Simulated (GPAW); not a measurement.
SiO2:

```
Si O
1.0
     5.06109    0.00000    0.00000
    -2.53054    4.38303    0.00000
     0.00000    0.00000    5.54050
Si O
3 6
Direct
  0.50000 0.00000 0.00000
  0.00000 0.50000 0.66667
  0.50000 0.50000 0.33333
  0.41726 0.20863 0.16667
  0.79137 0.20863 0.83333
  0.79137 0.58274 0.50000
  0.58274 0.79137 0.16667
  0.20863 0.79137 0.83333
  0.20863 0.41726 0.50000
```

The cell comes from a database or a generator and needn't be the stable form of this composition.

- Program: GPAW 26.7.0
- Task: relaxation of cell and atoms
- Functional: PBE
- Dispersion: D3(BJ)
- Potentials or basis: GPAW PAW data sets (gpaw-data 1.2.1)
- Cutoff: 800 eV
- Basis: pw
- k mesh: 4 × 4 × 3
- Occupations: fermi-dirac, width 0.05 eV
- Spin: no spin polarisation

At the start: pressure 6.6 GPa; volume 13.66 Å³/atom.

**Question.** How do energy, volume and symmetry change on relaxing?

**Answer.** Over 6 steps the energy falls by 11.1 meV/atom and the volume is 14.04 Å³/atom (+2.8 %); space group P6_222 (No. 180, to 0.05 Å).

The path:
| step | energy change (eV) | largest force (eV/Å) | pressure (GPa) | volume (Å³) |
| --- | --- | --- | --- | --- |
| 1 | 0.0000 | 0.4405 | 6.60 | 122.90 |
| 2 | -0.0279 | 0.3535 | 5.65 | 123.23 |
| 3 | -0.0902 | 0.0637 | 1.21 | 124.90 |
| 4 | -0.0911 | 0.0646 | 1.10 | 124.99 |
| 5 | -0.0997 | 0.0203 | -0.07 | 126.32 |
| 6 | -0.0998 | 0.0043 | -0.03 | 126.37 |

Final structure:
```
Si O
1.0
     5.10686    0.00000    0.00000
    -2.55343    4.42266    0.00000
     0.00000    0.00000    5.59529
Si O
3 6
Cartesian
  2.5534 0.0000 0.0000
  -1.2767 2.2113 3.7302
  1.2767 2.2113 1.8651
  1.5796 0.9120 0.9326
  3.5273 0.9120 4.6627
  2.5534 2.5989 2.7976
  0.9739 3.5107 0.9326
  -0.9739 3.5107 4.6627
  0.0000 1.8238 2.7976
```

Caveat: the k mesh is coarse; the real-space grid changes only in steps as the cell moves.

A run of the PBE+D3(BJ) cell relaxation behind this (9 atoms in its input) needed 4.4 min on one thread of AMD EPYC 7R43 (Zen 3). The host was shared, so the time is rough.
